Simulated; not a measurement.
# Zn: a slab and its surfaces, (10-10), 4 layers

Aim: cut a slab of Zn (10-10), 4 layers from the relaxed bulk, relax it, and get surface energy and work function. The runs shown use LAPW. Companion runs by PAW are cited. Its runs: bulk in the slab's orientation (LAPW); the reference run (LAPW); atoms relaxed (LAPW); vacuum of 9 Å (LAPW); field of 0.5 V/Å along the normal (LAPW).

Computed with an electronic-structure code (DFT, PBE, all-electron LAPW, scalar-relativistic, unless a step's input says otherwise).

### Step 1. The system as given

The structure is hexagonal, space group P6_3/mmc (No. 194). The conventional cell has a = 2.636 Å, b = 2.636 Å, c = 5.093 Å, α = 90.00°, β = 90.00°, γ = 120.00°. Zn (site symmetry -6m2) has 12 Zn at 2.64 to 2.97 Å as nearest neighbours.

As a file:

```cif
data_structure
_symmetry_space_group_name_H-M 'P6_3/mmc'
_symmetry_Int_Tables_number 194
_cell_length_a 2.6358
_cell_length_b 2.6358
_cell_length_c 5.0929
_cell_angle_alpha 90.000
_cell_angle_beta 90.000
_cell_angle_gamma 120.000
_cell_volume 30.64
loop_
_atom_site_label
_atom_site_type_symbol
_atom_site_symmetry_multiplicity
_atom_site_Wyckoff_symbol
_atom_site_fract_x
_atom_site_fract_y
_atom_site_fract_z
_atom_site_occupancy
Zn1 Zn 2 d 0.33333 0.66667 0.75000 1
```

The file gives the conventional cell by its symmetry; the runs use the cell typed in the input.

Atoms are numbered in the order of the input: Zn1, Zn2, Zn3, Zn4.

### Step 2. Bulk in the slab's orientation, LAPW

The input, input.yaml:

```yaml
crystal:
  lattice:
    - [-1.3179064435, 2.2826809196, 0.0]
    - [0.0, 0.0, 5.0929170809]
    - [3.9537193303, 2.2826809197, 0.0]
  atoms:
    - { symbol: Zn, position: [0.5, 0.25, 0.166666667] }
    - { symbol: Zn, position: [0.0, 0.25, 0.666666667] }
    - { symbol: Zn, position: [0.0, 0.75, 0.333333333] }
    - { symbol: Zn, position: [0.5, 0.75, 0.833333333] }
kpoints:
  mp_grid: { grid: [14, 7, 8] }
scf:
  occupations: { method: fermi_dirac, width: 0.1 }
hamiltonian:
  xc: pbe
  pseudopotentials: { kind: all_electron, lapw: { basis_error: 0.001 } }
output:
  forces: true
  stress: true
  eigenvalues: true
```

Launch:

```console
dft run input.yaml --threads 1 --pin off --max-ram 3584MiB --backend cpu --events-out ev --progress --plain --runs-dir out
```

After this run come: Slab as cut, LAPW; Atoms relaxed, LAPW; Vacuum of 9 Å, LAPW; Field of 0.5 V/Å along the normal, LAPW.

Q: Predict the outcome of this session. Wanted: surface energy; work function; core-level shifts among the layers (for each run or level that gives them).

**Answer**, as computed:

| quantity | value |
| --- | --- |
| surface energy (LAPW, relaxed) | 0.59 J/m² |
| work function (LAPW, relaxed) | 4.23 eV |
| surface energy (PAW, relaxed) | 0.59 J/m² |
| work function (PAW, relaxed) | 4.23 eV |
| core-level shifts among the layers (PAW holes) | Zn1 +0.00, Zn2 +0.00 eV |

In words: By LAPW the surface costs 0.76 J/m² as cut and 0.59 J/m² relaxed. Vacuum of 9 Å moves the work function by +0.02 eV (LAPW). The field of 0.5 V/Å along the normal induces a dipole of 0.212 e·Å per cell (LAPW). Vacuum of 9 Å moves the work function by +0.02 eV (PAW). The field of 0.5 V/Å along the normal induces a dipole of 0.212 e·Å per cell (PAW). Thickness wasn't converged, and no reconstruction was sought. The program warned that the vacuum holds more density than its bound, so energies and levels may be slightly off.

**Sources of the measured values.**

Zinc: structure, compression and core levels

Zinc is a hexagonal close-packed metal whose cell is stretched along $c$, so that bonding within the basal layers is stronger than between them. The anisotropy shows in the linear thermal expansion at 6.2 GPa, $15\times10^{-6}$ K$^{-1}$ along $a$ and $65\times10^{-6}$ K$^{-1}$ along $c$, from synchrotron diffraction on foil in a diamond-anvil cell with NaCl as medium [1]; the source finds both close to ambient-pressure values [1].

Compression reduces $c/a$. At room temperature the ratio falls to $\sqrt{3}$ near 10 GPa; at 600 K this takes 10.4 GPa [1]. This is the proposed isomorphic change from hcp to hcp′, with no discernible jump in volume [1]. A third-order Birch-Murnaghan fit to room-temperature data spanning both regimes gives $V_0 = 30.6 \pm 0.1$ Å$^3$ for the two-atom cell, $B_0 = 63 \pm 2$ GPa and $B_0' = 5.6 \pm 0.4$ [1]. Thermal expansion makes this volume roughly 2% larger than that of a static lattice, and the bulk modulus correspondingly lower.

Photoemission puts the Zn $2p_{3/2}$ level of a sputtered zinc film at 1021.8 eV [2]. The L$_3$ absorption edge of a 309 nm evaporated film, read at half the slope, lies at 1021.0 eV [4]. The L$_2$ edge from the same spectrum, 1048.0 eV [4], is doubtful: it implies a $2p$ splitting of 27.0 eV, against the usual 23 eV or so.

For ten monolayers of zinc on n-type GaP(100) at 298 K, the $3d$ peak lies at $-10.6 \pm 0.1$ eV relative to the Fermi level, with its spin-orbit components unresolved [3]; this describes a supported overlayer, not bulk zinc.

Sources

[1] "High-pressure high-temperature phase diagram of zinc" (2018, arXiv:1806.09412)
[2] "Zn1−xTex Ovonic Threshold Switching Device Performance and its Correlation to Material Parameters" (2018, doi:10.1038/s41598-018-30207-0)
[3] "Ultrafast time-resolved extreme ultraviolet (XUV) photoelectron spectroscopy of hole transfer in a Zn/n-GaP Schottky junction" (2018, doi:10.1063/1.5046776)
[4] "Demonstration of Near Edge X-ray Absorption Fine Structure Spectroscopy of Transition Metals Using Xe/He Double Stream Gas Puff Target Soft X-ray Source" (2021, doi:10.3390/ma14237337)

Time and hardware: 12 timed runs behind this (inputs of 2 to 4 atoms) needed 8.9 s to 3.5 min of wall time each (median 66 s), on one thread of Intel Xeon Platinum 8488C (Sapphire Rapids). The hosts were shared, and the program was a development build.
